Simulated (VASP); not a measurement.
# ZrAl3 (I4/mmm) in VASP: single point with PBE

Aim: the single point of ZrAl3 with PBE.

All numbers are computed with VASP 6.6.1; they aren't measurements. Logs are shortened: lines on timing, memory, paths and dates and some standing lists are left out, and cuts for length are marked.

### 1 Starting point

Symmetry: I4/mmm, No. 139, tetragonal system. The conventional cell has a = 3.999 Å, b = 3.999 Å, c = 17.283 Å, α = 90.00°, β = 90.00°, γ = 90.00°. Around Zr (site symmetry 4mm) lie 12 Al at 2.83 to 3.02 Å. Al (site symmetry mmm) has 8 Al at 2.83 to 2.94 Å and 4 Zr at 2.87 Å as nearest neighbours. Around Al (site symmetry -4m2) lie 8 Al at 2.83 to 2.94 Å and 4 Zr at 3.02 Å. Around Al (site symmetry 4mm) lie 4 Zr at 2.83 Å and 8 Al at 2.94 Å.

### 2 Single point, PBE

Contents of INCAR:

```
PREC = Accurate
ENCUT = 520
EDIFF = 1E-6
ISMEAR = 0
SIGMA = 0.1
LREAL = F
LASPH = T
NELM = 100
ALGO = Fast
ISIF = 2
LWAVE = F
LCHARG = F
GGA = PE
NBANDS = 31
```

Contents of KPOINTS:

```
regular mesh
0
Gamma
  6 6 6
```

Contents of POSCAR:

```
ZrAl3
1.0
   -1.9996500000      1.9996500000      8.6415000000
    1.9996500000     -1.9996500000      8.6415000000
    1.9996500000      1.9996500000     -8.6415000000
Zr Al
2 6
Direct
    0.1188600000      0.1188600000      0.0000000000
    0.8811400000      0.8811400000      0.0000000000
    0.5000000000      0.0000000000      0.5000000000
    0.0000000000      0.5000000000      0.5000000000
    0.7500000000      0.2500000000      0.5000000000
    0.2500000000      0.7500000000      0.5000000000
    0.3749800000      0.3749800000      0.0000000000
    0.6250200000      0.6250200000      0.0000000000
```

Potentials or basis: VASP PAW PBE potentials, release 64 (Zr_sv, Al).

On the command line:

```bash
> cat potpaw_PBE.64/Zr_sv/POTCAR potpaw_PBE.64/Al/POTCAR > POTCAR
> mpirun -np 1 vasp_std > vasp.out
```

OUTCAR:

```text
PREC = Accurate
   ENCUT = 520
   EDIFF = 1E-6
   ISMEAR = 0
   LREAL = F
   LASPH = T
   NELM = 100
   ISIF = 2
   GGA = PE

 ion  position               nearest neighbor table
   1  0.119  0.119  0.000-   8 2.83   8 2.83   8 2.83   8 2.83   4 2.87   3 2.87   4 2.87   3 2.87
                             5 3.02   6 3.02   6 3.02   5 3.02
   2  0.881  0.881  0.000-   7 2.83   7 2.83   7 2.83   7 2.83   4 2.87   3 2.87   3 2.87   4 2.87
                             6 3.02   5 3.02   6 3.02   5 3.02
   3  0.500  0.000  0.500-   4 2.83   4 2.83   4 2.83   4 2.83   1 2.87   2 2.87   2 2.87   1 2.87
                             7 2.94   8 2.94   8 2.94   7 2.94
   4  0.000  0.500  0.500-   3 2.83   3 2.83   3 2.83   3 2.83   1 2.87   2 2.87   1 2.87   2 2.87
                             8 2.94   8 2.94   7 2.94   7 2.94
   5  0.750  0.250  0.500-   6 2.83   6 2.83   6 2.83   6 2.83   7 2.94   8 2.94   8 2.94   7 2.94
                             1 3.02   2 3.02   1 3.02   2 3.02
   6  0.250  0.750  0.500-   5 2.83   5 2.83   5 2.83   5 2.83   7 2.94   8 2.94   8 2.94   7 2.94
                             1 3.02   2 3.02   1 3.02   2 3.02
   7  0.375  0.375  0.000-   2 2.83   2 2.83   2 2.83   2 2.83   6 2.94   5 2.94   6 2.94   5 2.94
                             3 2.94   4 2.94   3 2.94   4 2.94
   8  0.625  0.625  0.000-   1 2.83   1 2.83   1 2.83   1 2.83   6 2.94   5 2.94   6 2.94   5 2.94
                             3 2.94   4 2.94   4 2.94   3 2.94

  LATTYP: Found a body centered tetragonal cell.
 ALAT       =     3.9993000000
 C/A-ratio  =     4.3215062636

  Lattice vectors:

 A1 = (  -1.9996500000,   1.9996500000,   8.6415000000)
 A2 = (   1.9996500000,  -1.9996500000,   8.6415000000)
 A3 = (   1.9996500000,   1.9996500000,  -8.6415000000)

Analysis of symmetry for initial positions (statically):
=====================================================================
 Subroutine PRICEL returns:
 Original cell was already a primitive cell.

 Routine SETGRP: Setting up the symmetry group for a
 body centered tetragonal supercell.

 Subroutine GETGRP returns: Found 16 space group operations
 (whereof 16 operations were pure point group operations)
 out of a pool of 16 trial point group operations.

The static configuration has the point symmetry D_4h.

Analysis of symmetry for dynamics (positions and initial velocities):
=====================================================================
 Subroutine PRICEL returns:
 Original cell was already a primitive cell.

 Routine SETGRP: Setting up the symmetry group for a
 body centered tetragonal supercell.

 Subroutine GETGRP returns: Found 16 space group operations
 (whereof 16 operations were pure point group operations)
 out of a pool of 16 trial point group operations.

[... 125 lines left out ...]
   EMIN   =  10.00;   EMAX   =-10.00  energy-range for DOS
   EFERMI =   0.00;   METHOD = LEGACY
   ISMEAR =     0;   SIGMA  =   0.10  broadening in eV -4-tet -1-fermi 0-gaus
   EFERMI_NEDOS =   21; number of points for ismear=-14 and -15
   IALGO  =     68    algorithm
   IMIX   =      4    mixing-type and parameters
     AMIX     =   0.40;   BMIX     =  1.00
     AMIX_MAG =   1.60;   BMIX_MAG =  1.00
  volume/ion in A,a.u.               =      17.28       116.59
  Fermi-wavevector in a.u.,A,eV,Ry     =   1.100624  2.079877 16.481726  1.211373
  Thomas-Fermi vector in A             =   2.237038
   LORBIT       =      0    0 simple, 1 ext, 2 COOP (PROOUT), +10 PAW based schemes
   GGA     = PE    functional components
   LHFCALC =     F    Hartree Fock is set to
   AEXX    =    0.0000 exact exchange contribution
   IVDW    =     0    specifies the selected vdW correction
   LEPSILON=     F    determine dielectric tensor
   LRPA    =     F    only Hartree local field effects (RPA)
 non-spin polarized calculation
 RMM-DIIS sequential band-by-band and
 Gauss-broadening in eV      SIGMA  =   0.10
  energy-cutoff  :      520.00
  volume of cell :      138.22
 maximum number of plane-waves:      3784
 NGX is ok and might be reduce to    70
   NGX = 33   NGY = 33   NGZ = 33

 number of electron      42.0000000 magnetization

 Free energy of the ion-electron system (eV)
  ---------------------------------------------------
  ext. energy  EPLUGINS =         0.00000000
  ---------------------------------------------------
  free energy    TOTEN  =       -43.41623694 eV

  energy without entropy =      -43.40955172  energy(sigma->0) =      -43.41289433

 E-fermi :   8.7434     XC(G=0): -10.6740

 val. band max:        8.7006342606   @ k =   0.5000   0.5000   0.3333
 cond. band min:       8.7694378249   @ k =  -0.1667  -0.1667   0.1667
 fundamental gap:      0.0688035643
 Fermi energy:         8.7433831075

 k-point     1 :       0.0000    0.0000    0.0000
  band No.  band energies     occupation
      1     -39.7738      2.00000
      2     -39.7726      2.00000
      3     -17.9231      2.00000
      4     -17.8857      2.00000
      5     -17.8857      2.00000
      6     -17.8841      2.00000
[... 805 lines left out ...]
     30      12.2684      0.00000
     31      13.0775      0.00000

 [... further k-points ...]

------------------------ aborting loop because EDIFF is reached ----------------------------------------

  FORCE on cell =-STRESS in cart. coord.  units (eV):
  Direction    XX          YY          ZZ          XY          YZ          ZX
  --------------------------------------------------------------------------------------
  -------------------------------------------------------------------------------------
  Total        1.0509939      1.0509939      0.9001876      0.0000000      0.0000000      0.0000000
  in kB       12.1829841     12.1829841     10.4348567      0.0000000      0.0000000      0.0000000
  external PRESSURE =      11.6002750 kB  Pullay stress =       0.0000000 kB

 VOLUME and BASIS-vectors are now :
 -----------------------------------------------------------------------------
  energy-cutoff  :      520.00
  volume of cell :      138.22
      direct lattice vectors                 reciprocal lattice vectors
    -1.999650000  1.999650000  8.641500000     0.000000000  0.250043758  0.057860325
     1.999650000 -1.999650000  8.641500000     0.250043758  0.000000000  0.057860325
     1.999650000  1.999650000 -8.641500000     0.250043758  0.250043758  0.000000000

 POSITION                                       TOTAL-FORCE (eV/Angst)
 -----------------------------------------------------------------------------------
      0.00000      0.00000      2.05426         0.000000      0.000000     -0.080006
      0.00000      0.00000     15.22874         0.000000      0.000000      0.080006
      0.00000      1.99965      0.00000        -0.000000     -0.000000     -0.000000
      1.99965      0.00000      0.00000        -0.000000     -0.000000     -0.000000
      0.00000      1.99965      4.32075        -0.000000     -0.000000      0.000000
      1.99965      0.00000      4.32075        -0.000000     -0.000000      0.000000
      0.00000      0.00000      6.48078         0.000000      0.000000     -0.024137
      0.00000      0.00000     10.80222         0.000000      0.000000      0.024137
 -----------------------------------------------------------------------------------
    total drift:                               -0.000000     -0.000000     -0.000000

  FREE ENERGIE OF THE ION-ELECTRON SYSTEM (eV)
  ---------------------------------------------------
  free  energy   TOTEN  =       -43.4162369426 eV

  energy  without entropy=      -43.4095517200  energy(sigma->0) =      -43.41289433
```

It took 13 min on 1 thread of AMD EPYC 9R14 (Zen 4), shared host; peak memory 0.63 GiB.

Results:

- Free energy: -43.4162 eV
- Pressure: 1.2 GPa
- Largest force: 0.080 eV/Å
- Band gap on the k mesh: none (metal or under the smearing width)

Forces in eV/Å, atoms in the order of the input:
```
Zr   0.000  0.000 -0.080
Zr   0.000  0.000  0.080
Al   0.000  0.000  0.000
Al   0.000  0.000  0.000
Al   0.000  0.000  0.000
Al   0.000  0.000  0.000
Al   0.000  0.000 -0.024
Al   0.000  0.000  0.024
```

Caveat: the k mesh is coarse (spacing up to 0.37 Å⁻¹), so the values aren't converged.
